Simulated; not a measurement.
# YbTlS2 (R-3m): reference runs

Aim: a first look at YbTlS2 with PBEsol, on the cell as given and on a disturbed one, and energy against volume gives the equilibrium volume and stiffness.

Program: an electronic-structure code. These are calculated values, not measurements. Logs are shortened: lines on timing, memory, paths and dates and some standing lists are left out, and cuts for length are marked.

**1. Starting point**

It takes space group R-3m (No. 166, trigonal). Conventional cell: a = 4.092 Å, b = 4.092 Å, c = 20.258 Å, α = 90.00°, β = 90.00°, γ = 120.00°. Tl (site symmetry -3m) has 6 S at 3.00 Å as nearest neighbours. Yb (site symmetry -3m) has 6 S at 2.82 Å as nearest neighbours. S (site symmetry 3m) is surrounded by 3 Yb at 2.82 Å and 3 Tl at 3.00 Å.

The cell is a database's computed one.

**2. Single point, PBEsol, collinear spin, ferromagnetic start**

The input, input.yaml:

```yaml
crystal:
  lattice:
    - [2.0458470879, 1.1811703669, 6.7526251886]
    - [-2.0458470879, 1.1811703669, 6.7526251886]
    - [0.0, -2.3623407338, 6.7526251886]
  atoms:
    - { symbol: Tl, position: [0.5, 0.5, 0.5] }
    - { symbol: Yb, position: [0.0, 0.0, 0.0], spin: 1.0 }
    - { symbol: S, position: [0.742288, 0.742288, 0.742288] }
    - { symbol: S, position: [0.257712, 0.257712, 0.257712] }
hamiltonian:
  xc: pbesol
  pseudopotentials: { kind: paw }
magnetization:
  spin_polarized: true
kpoints:
  mp_grid: { grid: [8, 8, 8] }
scf:
  occupations: { method: fermi_dirac, width: 0.05 }
output:
  forces: true
  stress: true
  eigenvalues: true
```

Potentials or basis: built-in PAW.

On the command line:

```bash
dft run input.yaml --threads 2 --pin off --max-ram 5632MiB --backend cpu --events-out ev --progress --plain --runs-dir out
```

Standard output:

```text
Warning: where an SCF of this run starts from atoms to list the orders of its open shells, Yb (site 1, from 0) starts with 0.44 μB on its 4f shell and 0.44 μB on its 5d shell, in the place of the 1.00 μB that the deck gives it: its open shells can hold no more by Hund's first rule. To start from spheres of the given moment, type scf.initial_density.shell_occupations: []
Warning: RAYON_NUM_THREADS=2 ignored (pool sized by the plan → 2); use --threads N
basis.fft_grid_basis auto: the FFT boxes are laid along the combinations [[1, 0, -1], [0, 1, -1], [0, 0, 1]] of the cell's own vectors, 4.092, 4.092 and 7.154 Å long. The dense box has 30×30×48 points. Along the cell's own vectors, as sized, it would have 48×48×48, 2.56 times as many. Of the 12 symmetry operations that the crystal satisfies within crystal.symmetry.tolerance (time reversal apart; of a slab, those that keep its plane) the dense box along the cell's own vectors carries 12, and the one as laid loses 8 of those. basis.fft_grid_basis: typed keeps the cell's own vectors: state it where this run's energies or levels are differenced outside the engine with another run's, or held beside a run that keeps those vectors.
Engine: dft, aarch64-unknown-linux-gnu
Pseudopotentials: kind: paw
Pseudopotential: Tl, paw, valence charge 13, recommended cutoff 420 eV (normal), Tl.paw
Pseudopotential: Yb, paw, valence charge 24, recommended cutoff 420 eV (normal), Yb.paw
Pseudopotential: S, paw, valence charge 6, recommended cutoff 420 eV (normal), S.paw
Functional definition: PBEsol
  exchange = pbesol_x
  correlation = pbesol_c
Crystal: 4 atoms, lattice volume = 97.906 Å³
Basis set: ecut = 420 eV, 1901 PW (Γ), FFT grids on a1−a3, a2−a3, a3, exchange–correlation on 60×60×96 points (8 copies of the dense FFT grid, shifted against one another)
Bands: 30, of which v1, the nominal top of the filled ones, is band 25 counted from 1 (24 counted from 0)
Symmetry: 12 space group operations
Space group: R-3m (ITA 166), of the structure as read, at distance tolerance 4.6e-5 Å
Magnetic group: BNS 166.97 (UNI 1327), of the structure as read, at distance tolerance 4.6e-5 Å
k-points: 65 of 512
Non-local potential: Tl, projectors of the file, l = 0: 2, l = 1: 2, l = 2: 2, l = 3: 1
Non-local potential: Yb, projectors of the file, l = 0: 3, l = 1: 2, l = 2: 2, l = 3: 3
Non-local potential: S, projectors of the file, l = 0: 2, l = 1: 2, l = 2: 2
PAW form: soft (Blöchl's): semilocal exchange-correlation on the pseudo side does not see the compensation charge
PAW frozen core: Tl, regenerated for the run's functional, and the local potential with it (the file was generated under x = pbe(κ = 0.804, μ = 0.2195149727645171), c = pbe(β = 0.06672455060314922))
PAW frozen core: Yb, regenerated for the run's functional, and the local potential with it (the file was generated under x = pbe(κ = 0.804, μ = 0.2195149727645171), c = pbe(β = 0.06672455060314922))
PAW frozen core: S, regenerated for the run's functional, and the local potential with it (the file was generated under x = pbe(κ = 0.804, μ = 0.2195149727645171), c = pbe(β = 0.06672455060314922))
PAW one-centre angular grid: Tl, 590 points (default); XC on 64 Gauss nodes
PAW one-centre angular grid: Yb, 590 points (default); XC on 64 Gauss nodes
PAW one-centre angular grid: S, 110 points (default); XC on 64 Gauss nodes
Initial density: superposition of atomic densities (chi_scale 0.1, normalization cell, long waves kept (reshape's long-wave potential 0.33 eV rms))
Starting moments: Σ|m| = 1 μB on 1 of 4 sites
Initial wavefunctions: pseudopotential atomic-orbital guess
Functional: x = pbesol(κ = 0.804, μ = 0.12345679012345678), c = pbesol(β = 0.046)
SCF iter   1: F=—  HF=-26747.894497 eV  |F-HF|=—  |Δ(HF+E_count)|=         —  Δρ=4.48e-2 (↑4.48e-2 ↓4.21e-2)  dr2=1.14e1  dr2_m=1.11e-2  M=0.510 μB ∫|m|=0.513 μB  β_m=0.30  ethr=3.10e-3  ⟨swp⟩=7.0  Hψ=17284  notcnv=0
Mixer restart at iter 1: flushing history
preconditioner: auto → Kerker (q_TF=auto, 2.431 Å⁻¹)  [metal: Δε(μ)=0.006 eV  Ē_g=11.114 eV  σ=0.050 eV  W_gap=0.03  n_scr=28 (ndim 8)  ℏωp=25.7 eV  f_vac=0.000  D(μ)=5.53/eV (n_scr^D=48)]
spin=Collinear: Kerker preconditioning applied to the charge; magnetization (m = ρ↑ − ρ↓) channel mixes plain (no charge-response kernel on spin).
SCF iter   2: F=—  HF=-26748.207009 eV  |F-HF|=—  |Δ(HF+E_count)|=   3.13e-1  Δρ=2.23e-2 (↑1.59e-2 ↓2.23e-2)  dr2=4.38e0  dr2_m=4.20e-2  M=0.685 μB ∫|m|=0.687 μB  β_m=0.34  ethr=3.10e-3  ⟨swp⟩=3.9  Hψ=10906  notcnv=0  defer=131
SCF iter   3: F=—  HF=-26747.470281 eV  |F-HF|=—  |Δ(HF+E_count)|=   7.37e-1  Δρ=2.13e-2 (↑1.29e-2 ↓2.13e-2)  dr2=3.31e0  dr2_m=3.62e-2  M=0.733 μB ∫|m|=0.735 μB  β_m=0.29  ethr=3.10e-3  ⟨swp⟩=3.0  Hψ=6655  notcnv=0  defer=130
SCF iter   4: F=—  HF=-26746.859192 eV  |F-HF|=—  |Δ(HF+E_count)|=   6.11e-1  Δρ=6.51e-3 (↑6.51e-3 ↓6.14e-3)  dr2=7.58e-1  dr2_m=2.50e-4  M=0.715 μB ∫|m|=0.717 μB  β_m=0.45  ethr=3.10e-3  ⟨swp⟩=3.9  Hψ=9216  notcnv=0  defer=130
SCF iter   5: F=—  HF=-26746.723603 eV  |F-HF|=—  |Δ(HF+E_count)|=   1.36e-1  Δρ=6.25e-3 (↑3.60e-3 ↓6.25e-3)  dr2=1.97e-1  dr2_m=5.11e-3  M=0.665 μB ∫|m|=0.667 μB  β_m=0.73  ethr=1.55e-3  ⟨swp⟩=3.8  Hψ=8201  notcnv=0  defer=130
SCF iter   6: F=—  HF=-26746.802767 eV  |F-HF|=—  |Δ(HF+E_count)|=   7.92e-2  Δρ=6.24e-3 (↑2.43e-3 ↓6.24e-3)  dr2=2.53e-2  dr2_m=1.57e-2  M=0.515 μB ∫|m|=0.518 μB  β_m=0.86  ethr=4.02e-4  ⟨swp⟩=3.0  Hψ=6128  notcnv=0  defer=130
SCF iter   7: F=—  HF=-26746.836115 eV  |F-HF|=—  |Δ(HF+E_count)|=   3.33e-2  Δρ=3.25e-3 (↑3.25e-3 ↓3.11e-3)  dr2=3.71e-3  dr2_m=8.57e-3  M=0.450 μB ∫|m|=0.454 μB  β_m=0.93  ethr=5.16e-5  ⟨swp⟩=3.3  Hψ=9111  notcnv=0  defer=130
SCF iter   8: F=—  HF=-26746.838884 eV  |F-HF|=—  |Δ(HF+E_count)|=   2.77e-3  Δρ=1.98e-3 (↑1.98e-3 ↓1.72e-3)  dr2=5.00e-4  dr2_m=2.99e-3  M=0.422 μB ∫|m|=0.425 μB  β_m=0.97  ethr=7.57e-6  ⟨swp⟩=2.2  Hψ=8489  notcnv=0  defer=130
SCF iter   9: F=—  HF=-26746.838682 eV  |F-HF|=—  |Δ(HF+E_count)|=   2.02e-4  Δρ=1.09e-3 (↑1.09e-3 ↓5.06e-4)  dr2=4.50e-4  dr2_m=5.45e-4  M=0.402 μB ∫|m|=0.404 μB  β_m=0.98  ethr=1.02e-6  ⟨swp⟩=2.5  Hψ=7873  notcnv=0  defer=130
SCF iter  10: F=—  HF=-26746.838588 eV  |F-HF|=—  |Δ(HF+E_count)|=   9.42e-5  Δρ=2.25e-4 (↑7.23e-5 ↓2.25e-4)  dr2=4.21e-5  dr2_m=1.63e-5  M=0.397 μB ∫|m|=0.399 μB  β_m=0.99  ethr=9.18e-7  ⟨swp⟩=2.1  Hψ=7195  notcnv=0  defer=130
SCF iter  11: F=—  HF=-26746.838619 eV  |F-HF|=—  |Δ(HF+E_count)|=   3.03e-5  Δρ=3.03e-5 (↑3.03e-5 ↓2.11e-5)  dr2=2.14e-6  dr2_m=3.31e-8  M=0.402 μB ∫|m|=0.405 μB  β_m=1.00  ethr=8.59e-8  ⟨swp⟩=2.8  Hψ=8203  notcnv=0  defer=130
SCF iter  12: F=—  HF=-26746.838621 eV  |F-HF|=—  |Δ(HF+E_count)|=   2.14e-6  Δρ=2.06e-5 (↑2.06e-5 ↓1.47e-5)  dr2=1.28e-6  dr2_m=1.07e-8  M=0.402 μB ∫|m|=0.404 μB  β_m=0.78  ethr=4.37e-9  ⟨swp⟩=3.0  Hψ=9382  notcnv=0  defer=130
SCF iter  13: F=—  HF=-26746.838619 eV  |F-HF|=—  |Δ(HF+E_count)|=   1.30e-6  Δρ=1.32e-5 (↑1.06e-5 ↓1.32e-5)  dr2=9.38e-8  dr2_m=1.18e-7  M=0.402 μB ∫|m|=0.404 μB  β_m=0.89  ethr=2.61e-9  ⟨swp⟩=2.2  Hψ=7180  notcnv=0  defer=130
SCF iter  14: F=—  HF=-26746.838620 eV  |F-HF|=—  |Δ(HF+E_count)|=   1.04e-7  Δρ=7.96e-6 (↑4.92e-6 ↓7.96e-6)  dr2=5.62e-8  dr2_m=3.43e-8  M=0.402 μB ∫|m|=0.404 μB  β_m=0.95  ethr=1.91e-10  ⟨swp⟩=2.0  Hψ=7044  notcnv=0  defer=130
SCF iter  15: F=—  HF=-26746.838620 eV  |F-HF|=—  |Δ(HF+E_count)|=   4.08e-8  Δρ=3.69e-6 (↑8.75e-7 ↓3.69e-6)  dr2=1.74e-8  dr2_m=4.05e-9  M=0.402 μB ∫|m|=0.404 μB  β_m=0.96  ethr=1.15e-10  ⟨swp⟩=2.3  Hψ=6868  notcnv=0  defer=130
SCF iter  16: F=—  HF=-26746.838620 eV  |F-HF|=—  |Δ(HF+E_count)|=   1.09e-8  Δρ=1.06e-5 (↑1.02e-6 ↓1.06e-5)  dr2=1.30e-7  dr2_m=2.51e-8  M=0.401 μB ∫|m|=0.404 μB  β_m=0.89  ethr=3.55e-11  ⟨swp⟩=2.0  Hψ=7102  notcnv=0  defer=130
iter 17 did not close the SCF: its close was put off for a magnetic moment that had not settled (scf_convergence_deferred on its scf_iter line)
SCF iter  17: F=-26746.838620 eV  HF=-26746.838620 eV  |F-HF|=1.73e-8  |Δ(HF+E_count)|=   4.55e-9  Δρ=3.52e-6 (↑3.34e-7 ↓3.52e-6)  dr2=1.42e-8  dr2_m=2.71e-9  M=0.401 μB ∫|m|=0.404 μB  β_m=0.95  ethr=3.55e-11  ⟨swp⟩=10.2  Hψ=16754  notcnv=0
SCF iter  18: F=-26746.838620 eV  HF=-26746.838620 eV  |F-HF|=1.27e-9  |Δ(HF+E_count)|=  4.91e-10  Δρ=9.37e-7 (↑9.62e-8 ↓9.37e-7)  dr2=1.04e-9  dr2_m=1.85e-10  M=0.402 μB ∫|m|=0.404 μB  ethr=2.90e-11  ⟨swp⟩=2.4  Hψ=9424  notcnv=0
SCF 1 converged in 18 iterations: F = -26746.838620 eV  dr2 = 1.04e-9
SCF converged after 18 iterations
Magnetization: 0.4015 μB (24.7008 up, 24.2992 down)
Absolute magnetization: 0.4030 μB (∫|ρ↑−ρ↓|, with the PAW one-centre terms)
Spin contamination: 0.0124 ħ² per cell (⟨S²⟩ above its minimum at these occupations)
Per-site moments (μB) at R_I (Å): [(0.006620161749675273, 1.2362900887790194), (0.3412442489226835, 1.1614241903694742), (0.02081146241747236, 1.1614241903694742), (0.02081146241747238, 1.1614241903694742)]
Free energy (F): -26746.838620 eV
Harris-Foulkes:  -26746.838620 eV  (|F-HF|=1.27e-9)
Internal energy: -26746.782452 eV  (E = F + TS)
E sigma→0 (E₀):  -26746.810536 eV
Entropy (-TS):   -0.056167 eV (-14.042 meV/atom)
Fermi energy:    8.588453 eV
--- Per-component energies (eV) ---
  E_band       = -11.715781
  E_kinetic    = 905.465793
  E_local      = -8035.714689  (includes V_loc(G=0)·N_el)
  E_nonlocal   = 916.110520
  E_hartree    = 3439.207336
  E_xc         = -586.290745
  E_vxc        = -523.751329  (∫ρ·V_xc dr)
  E_paw        = -18412.529553  (= ΣΔE_a)
  E_vpaw       = -152.244135  (= ΣTr[D̂ρ^β])
  E_aug_tail   = 0.000040  (compensation charges beyond the density's cutoff)
  E_ewald      = -4974.322513
  E_core_change = 1.291358  (= ΣΔE_core)
  E_smearing   = -0.056167  (= −TS)
  E_closure    = 0.000000  (closes the sum)
  Σ components = -26746.838620   (vs F -26746.838620, Δ=0.00e0)
--- Forces (eV/Å), atoms counted from 1 ---
  atom   1  Tl     0.00000000     0.00000000     0.00000000
  atom   2  Yb    -0.00000000    -0.00000000     0.00000000
  atom   3  S      0.00000000     0.00000000    -0.80167671
  atom   4  S      0.00000000    -0.00000000     0.80167671
  max |Σ_I F_I| component: 1.11e-16 eV/Å
--- Stress (GPa, compression-positive) ---
       -3.016913       0.000000       0.000000
        0.000000      -3.016913       0.000000
        0.000000      -0.000000      -0.401689
  P = ⅓ Tr σ = -2.1452 GPa (-21.452 kbar)
--- Band table (eV; the first three rows and the last of 130) ---
  k-point 0 ↑: bands = ["-42.6547", "-14.9003", "-14.8106", "-14.8106", "-3.9646", "-2.9870", "-1.7069", "-1.7069", "-1.6825", "-1.6111", "-1.6111", "2.6118", "6.5948", "6.5948", "6.9395", "7.1724", "7.1724", "7.4220", "8.1111", "8.1111", "8.1139", "8.1287", "8.2985", "8.3671", "8.3671", "11.7038", "12.4205", "12.4205", "12.5052", "14.0444"]
  k-point 1 ↑: bands = ["-42.6543", "-14.8960", "-14.8295", "-14.8145", "-3.8533", "-3.0476", "-1.6899", "-1.6835", "-1.6609", "-1.6121", "-1.5800", "2.7428", "6.0287", "6.3645", "6.5660", "7.1252", "7.1715", "7.8955", "8.1108", "8.1150", "8.1190", "8.1286", "8.2926", "8.3083", "8.5823", "11.7364", "12.1557", "12.6583", "12.8342", "13.1616"]
  k-point 2 ↑: bands = ["-42.6533", "-14.8864", "-14.8738", "-14.8241", "-3.5844", "-3.1462", "-1.6870", "-1.6631", "-1.6244", "-1.5997", "-1.4613", "2.9972", "5.4954", "5.5975", "6.4543", "7.0420", "7.0466", "7.9787", "8.0792", "8.1023", "8.1092", "8.1279", "8.1539", "8.2478", "8.6104", "11.4703", "12.7196", "12.8585", "13.0792", "13.4401"]
  k-point 64 ↓: bands = ["-42.5132", "-14.8069", "-14.7116", "-14.7116", "-3.6096", "-3.3941", "-1.7027", "-1.7027", "-1.6758", "-1.6073", "-1.6073", "3.2678", "5.2404", "6.4749", "6.4749", "7.4083", "7.4083", "8.2632", "8.3372", "8.3424", "8.3424", "8.3682", "8.6689", "8.6689", "9.6494", "10.8839", "12.2282", "12.2282", "13.3873", "13.4357"]
```

Run time: 21 s. Hardware: 2 threads of Arm Neoverse V2, shared host; peak memory 0.59 GiB.

Results:

- Free energy: -26746.8386 eV
- Pressure: -2.1 GPa
- Largest force: 0.802 eV/Å
- Band gap on the k mesh: none (metal or under the smearing width)
- Net moment: 0.40 μB per cell
- Absolute moment: 0.40 μB per cell
- Site moments: Tl +0.01; Yb +0.34; S +0.02 μB

Forces in eV/Å, atoms in the order of the input:
```
Tl   0.000  0.000  0.000
Yb   0.000  0.000  0.000
S    0.000  0.000 -0.802
S    0.000  0.000  0.802
```

Caveat: without U or exact exchange the f levels are misplaced, which can close gaps and shift moments and volumes; the PAW data sets come from PBE, with cores solved anew for the run's functional, which leaves a small shift of forces and pressure.

(Part 1 of 2 ends here.)
